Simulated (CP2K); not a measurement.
# LaP (Fm-3m) in CP2K: band structure with PBEsol

Aim: the band structure of LaP with PBEsol.

Everything below comes from runs of CP2K 2026.2. Logs are shortened: lines on timing, memory, paths and dates and some standing lists are left out, and cuts for length are marked.

**1. The structure**

Symmetry: Fm-3m, No. 225, cubic system. Conventional cell: a = 6.025 Å, b = 6.025 Å, c = 6.025 Å, α = 90.00°, β = 90.00°, γ = 90.00°. La (site symmetry m-3m) is surrounded by 6 P at 3.01 Å. P (site symmetry m-3m) has 6 La at 3.01 Å as nearest neighbours.

**2. Band structure, PBEsol**

Contents of lap_bands.inp:

```
&GLOBAL
  PROJECT lap_bands
  RUN_TYPE ENERGY_FORCE
  PRINT_LEVEL LOW
&END GLOBAL
&FORCE_EVAL
  METHOD QS
  STRESS_TENSOR ANALYTICAL
  &DFT
    BASIS_SET_FILE_NAME BASIS_MOLOPT_UCL
    BASIS_SET_FILE_NAME BASIS_MOLOPT_UZH
    POTENTIAL_FILE_NAME GTH_POTENTIALS
    &MGRID
      CUTOFF 450
      REL_CUTOFF 60
      NGRIDS 4
    &END MGRID
    &QS
      METHOD GPW
      EPS_DEFAULT 1.0E-9
    &END QS
    &KPOINTS
      SCHEME MONKHORST-PACK 8 8 8
      GAMMA_CENTERED T
      SYMMETRY T
      SYMMETRY_BACKEND SPGLIB
    &END KPOINTS
    &SCF
      SCF_GUESS ATOMIC
      EPS_SCF 1.0E-6
      MAX_SCF 100
      ADDED_MOS 15
      CHOLESKY OFF
      EPS_EIGVAL 1.0E-7
      &DIAGONALIZATION ON
        ALGORITHM STANDARD
      &END DIAGONALIZATION
      &MIXING ON
        METHOD BROYDEN_MIXING
        ALPHA 0.4
        BETA 1.5
        NBUFFER 8
      &END MIXING
      &SMEAR ON
        METHOD FERMI_DIRAC
        ELECTRONIC_TEMPERATURE 580.23
      &END SMEAR
    &END SCF
    &XC
      &XC_FUNCTIONAL
        &GGA_X_PBE_SOL
        &END GGA_X_PBE_SOL
        &GGA_C_PBE_SOL
        &END GGA_C_PBE_SOL
      &END XC_FUNCTIONAL
    &END XC
    &PRINT
      &KPOINTS ON
      &END KPOINTS
      &MULLIKEN ON
      &END MULLIKEN
      &MO ON
        ENERGIES T
        OCCUPATION_NUMBERS T
        &EACH
          QS_SCF 0
        &END EACH
        ADD_LAST NUMERIC
      &END MO
      &BAND_STRUCTURE
        FILE_NAME bands.bs
        ADDED_MOS 2
        &KPOINT_SET
          UNITS B_VECTOR
          NPOINTS 10
          SPECIAL_POINT GAMMA 0.00000000 0.00000000 0.00000000
          SPECIAL_POINT X 0.50000000 0.00000000 0.50000000
          SPECIAL_POINT W 0.50000000 0.25000000 0.75000000
          SPECIAL_POINT K 0.37500000 0.37500000 0.75000000
          SPECIAL_POINT GAMMA 0.00000000 0.00000000 0.00000000
          SPECIAL_POINT L 0.50000000 0.50000000 0.50000000
          SPECIAL_POINT U 0.62500000 0.25000000 0.62500000
          SPECIAL_POINT W 0.50000000 0.25000000 0.75000000
          SPECIAL_POINT L 0.50000000 0.50000000 0.50000000
          SPECIAL_POINT K 0.37500000 0.37500000 0.75000000
        &END KPOINT_SET
        &KPOINT_SET
          UNITS B_VECTOR
          NPOINTS 10
          SPECIAL_POINT U 0.62500000 0.25000000 0.62500000
          SPECIAL_POINT X 0.50000000 0.00000000 0.50000000
        &END KPOINT_SET
      &END BAND_STRUCTURE
    &END PRINT
  &END DFT
  &SUBSYS
    &CELL
      ABC 4.2603183566 4.2603183567 4.2603183567
      ALPHA_BETA_GAMMA 60.0000000007 60.0000000004 60.0000000005
      PERIODIC XYZ
    &END CELL
    &COORD
      SCALED
      La  0.0000000000 0.0000000000 0.0000000000
      P   0.5000000000 0.5000000000 0.5000000000
    &END COORD
    &KIND La
      BASIS_SET DZVP-MOLOPT-SR-GTH-q11
      POTENTIAL GTH-PBE-q11
    &END KIND
    &KIND P
      BASIS_SET DZVP-MOLOPT-PBE-GTH-q5
      POTENTIAL GTH-PBE-q5
      POTENTIAL_FILE_NAME POTENTIAL_UZH
    &END KIND
    &PRINT
      &ATOMIC_COORDINATES ON
      &END ATOMIC_COORDINATES
      &CELL ON
      &END CELL
      &SYMMETRY ON
      &END SYMMETRY
    &END PRINT
  &END SUBSYS
  &PRINT
    &FORCES ON
    &END FORCES
    &STRESS_TENSOR ON
    &END STRESS_TENSOR
  &END PRINT
&END FORCE_EVAL
```

Potentials or basis: GTH_POTENTIALS La GTH-PBE-q11; POTENTIAL_UZH P GTH-PBE-q5; DZVP-MOLOPT-SR-GTH, DZVP-MOLOPT-PBE-GTH basis.

Started as:

```bash
$ OMP_NUM_THREADS=2 cp2k.psmp -i lap_bands.inp -o lap_bands.out
```

lap_bands.out:

```text

 CP2K| version string:                                       CP2K version 2026.2
 CP2K| Input file name                                             lap_bands.inp

 GLOBAL| Force Environment number                                              1
 GLOBAL| Basis set file name                                    BASIS_MOLOPT_UCL
 GLOBAL| Potential file name                                      GTH_POTENTIALS
 GLOBAL| MM Potential file name                                     MM_POTENTIAL
 GLOBAL| Coordinate file name                                      __STD_INPUT__
 GLOBAL| Method name                                                        CP2K
 GLOBAL| Project name                                                  lap_bands
 GLOBAL| Run type                                                   ENERGY_FORCE
 GLOBAL| FFT library                                                       FFTW3
 GLOBAL| Diagonalization library                                       ScaLAPACK
 GLOBAL| Cholesky decomposition library                                ScaLAPACK
 GLOBAL| DGEMM library                                                      BLAS
 GLOBAL| Direct generalized diagonalization requested                          F
 GLOBAL| Matrix multiplication library                                 ScaLAPACK
 GLOBAL| Global print level                                                  LOW
 GLOBAL| Total number of message passing processes                             1
 GLOBAL| Number of threads for this process                                    2
 GLOBAL| CPU model name           Intel(R) Xeon(R) Platinum 8259CL CPU @ 2.50GHz

 CELL| Volume [angstrom^3]:                                            54.677816
 CELL| Vector a [angstrom]:       4.260     0.000     0.000   |a| =     4.260318
 CELL| Vector b [angstrom]:       2.130     3.690     0.000   |b| =     4.260318
 CELL| Vector c [angstrom]:       2.130     1.230     3.479   |c| =     4.260318
 CELL| Angle (b,c), alpha [degree]:                                    60.000000
 CELL| Angle (a,c), beta  [degree]:                                    60.000000
 CELL| Angle (a,b), gamma [degree]:                                    60.000000
 CELL| Numerically orthorhombic:                                              NO
 CELL| Periodicity                                                           XYZ

 CELL_REF| Volume [angstrom^3]:                                        54.677816
 CELL_REF| Vector a [angstrom     4.260     0.000     0.000   |a| =     4.260318
 CELL_REF| Vector b [angstrom     2.130     3.690     0.000   |b| =     4.260318
 CELL_REF| Vector c [angstrom     2.130     1.230     3.479   |c| =     4.260318
 CELL_REF| Angle (b,c), alpha [degree]:                                60.000000
 CELL_REF| Angle (a,c), beta  [degree]:                                60.000000
 CELL_REF| Angle (a,b), gamma [degree]:                                60.000000
 CELL_REF| Numerically orthorhombic:                                          NO
 CELL_REF| Periodicity                                                       XYZ
[... 10 lines left out ...]

[... 125 lines left out ...]

  Overlap energy of the core charge distribution:               0.00000000000001
  Self energy of the core charge distribution:                -80.19690715113542
  Core Hamiltonian energy:                                     16.04984022495852
  Hartree energy:                                              31.82936701525906
  Exchange-correlation energy:                                 -5.99313601530461
  Electronic entropic energy:                                  -0.00011273693739
  Fermi energy:                                                 0.26760480177411

  Total energy:                                               -38.31094866315948
  Total energy (extrapolated to T->0):                        -38.31089229469078

 MO| EIGENVALUES AND OCCUPATION NUMBERS FOR K POINT 1
 MO|
 MO|  Index      Eigenvalue [a.u.]        Eigenvalue [eV]             Occupation
 MO|      1              -0.932089             -25.363422               2.000000
 MO|      2              -0.321967              -8.761160               2.000000
 MO|      3              -0.301481              -8.203719               2.000000
 MO|      4              -0.301481              -8.203719               2.000000
 MO|      5              -0.024736              -0.673109               2.000000
 MO|      6               0.164369               4.472703               2.000000
[... 392 lines left out ...]
 MO|     22               0.659277              17.939841               0.000000
 MO|     23               0.724485              19.714227               0.000000
 MO| Sum:                                                              16.000000
 MO| E(Fermi):            0.267605 a.u.          7.281897 eV

 [... the levels of further k-points ...]

 !-----------------------------------------------------------------------------!
                     Mulliken Population Analysis

 #  Atom  Element  Kind  Atomic population                           Net charge
       1     La       1         10.633580                              0.366420
       2     P        2          5.366420                             -0.366420
 # Total charge                             16.000000                  0.000000

 !-----------------------------------------------------------------------------!

 KPOINTS| Band Structure Calculation
 KPOINTS| Number of k-point sets                                               2
 KPOINTS| Number of added MOs/bands                                            2
 KPOINTS| Number of k-points in set    1                                      91
 KPOINTS| In units of b-vector [2pi/Bohr]
 KPOINTS| Special point     1       GAMMA     0.000000     0.000000     0.000000
 KPOINTS| Special point     2           X     0.500000     0.000000     0.500000
 KPOINTS| Special point     3           W     0.500000     0.250000     0.750000
 KPOINTS| Special point     4           K     0.375000     0.375000     0.750000
 KPOINTS| Special point     5       GAMMA     0.000000     0.000000     0.000000
 KPOINTS| Special point     6           L     0.500000     0.500000     0.500000
 KPOINTS| Special point     7           U     0.625000     0.250000     0.625000
 KPOINTS| Special point     8           W     0.500000     0.250000     0.750000
 KPOINTS| Special point     9           L     0.500000     0.500000     0.500000
 KPOINTS| Special point    10           K     0.375000     0.375000     0.750000
 KPOINTS| Number of k-points in set    2                                      11
 KPOINTS| In units of b-vector [2pi/Bohr]
 KPOINTS| Special point     1           U     0.625000     0.250000     0.625000
 KPOINTS| Special point     2           X     0.500000     0.000000     0.500000

 ENERGY| Total FORCE_EVAL ( QS ) energy [hartree]            -38.310949139853193

 FORCES| Atomic forces [hartree/bohr]
 FORCES|   Atom     x               y               z               |f|
 FORCES|      1 -2.41065856E-14  7.32655692E-15 -1.22444548E-14   2.80130787E-14
 FORCES|      2  9.21340626E-15 -7.18480938E-15  3.39568732E-15   1.21671292E-14
 FORCES| Sum    -1.48931793E-14  1.41747546E-16 -8.84876743E-15
 FORCES| Total atomic force                                       1.73241903E-14

 STRESS| Analytical stress tensor [bar]
 STRESS|                        x                   y                   z
 STRESS|      x       -6.86511549703E+03   6.60456518261E-02   5.21187714721E-02
 STRESS|      y        6.60456518261E-02  -6.86501782182E+03  -3.56804104790E-02
 STRESS|      z        5.21187714721E-02  -3.56804104790E-02  -6.86512438289E+03
 STRESS| 1/3 Trace                                            -6.86508590058E+03
 STRESS| Determinant                                          -3.23547409721E+11

 STRESS| Eigenvectors and eigenvalues of the analytical stress tensor [bar]
 STRESS|                        1                   2                   3
 STRESS| Eigenvalues  -6.86520050512E+03  -6.86507328178E+03  -6.86498391483E+03
 STRESS|      x           0.677100661546      0.601033649743      0.424609521808
 STRESS|      y          -0.369131738153     -0.221758828652      0.902532427009
 STRESS|      z          -0.636613268808      0.767842154216     -0.071707546234
```

It took 72 s on 2 threads of Intel Xeon Platinum 8259CL at 2.50GHz (Skylake/Cascade Lake), shared host; peak memory 0.4 GiB.

What came out:

- Free energy: -1042.4939 eV
- Pressure: -0.7 GPa
- Band gap on the k mesh: none (metal or under the smearing width)
- Mulliken charges: La +0.37; P -0.37 e

Levels at the corners of the path, in eV from the Fermi level:
| point | band 5 | band 6 | band 7 | band 8 | band 9 | band 10 | band 11 | band 12 |
| --- | --- | --- | --- | --- | --- | --- | --- | --- |
| Γ | -9.24 | 0.24 | 0.24 | 0.24 | 1.65 | 1.65 | 1.65 | 2.49 |
| X | -8.85 | -0.99 | -0.28 | -0.08 | -0.08 | 3.73 | 5.50 | 5.50 |
| W | -8.44 | -1.75 | -1.09 | -1.09 | 2.70 | 2.70 | 4.94 | 5.04 |
| K | -8.46 | -1.71 | -1.09 | -0.98 | 1.43 | 4.48 | 4.51 | 5.18 |
| Γ | -9.24 | 0.24 | 0.24 | 0.24 | 1.65 | 1.65 | 1.65 | 2.49 |
| L | -7.70 | -3.20 | -1.78 | -1.78 | 3.76 | 4.51 | 4.51 | 4.84 |
| U | -8.46 | -1.71 | -1.09 | -0.98 | 1.43 | 4.48 | 4.51 | 5.18 |
| W | -8.44 | -1.75 | -1.09 | -1.09 | 2.70 | 2.70 | 4.94 | 5.04 |
| L | -7.70 | -3.20 | -1.78 | -1.78 | 3.76 | 4.51 | 4.51 | 4.84 |
| K | -8.46 | -1.71 | -1.09 | -0.98 | 1.43 | 4.48 | 4.51 | 5.18 |
| U | -8.46 | -1.71 | -1.09 | -0.98 | 1.43 | 4.48 | 4.51 | 5.18 |
| X | -8.85 | -0.99 | -0.28 | -0.08 | -0.08 | 3.73 | 5.50 | 5.50 |

Caveat: Mulliken charges move with the basis; the potentials were made for another functional, which shifts forces and pressure; spin-orbit coupling is left out, which moves the levels of the heavy elements; the basis of atomic orbitals isn't converged, which shifts pressures, moduli and gaps.
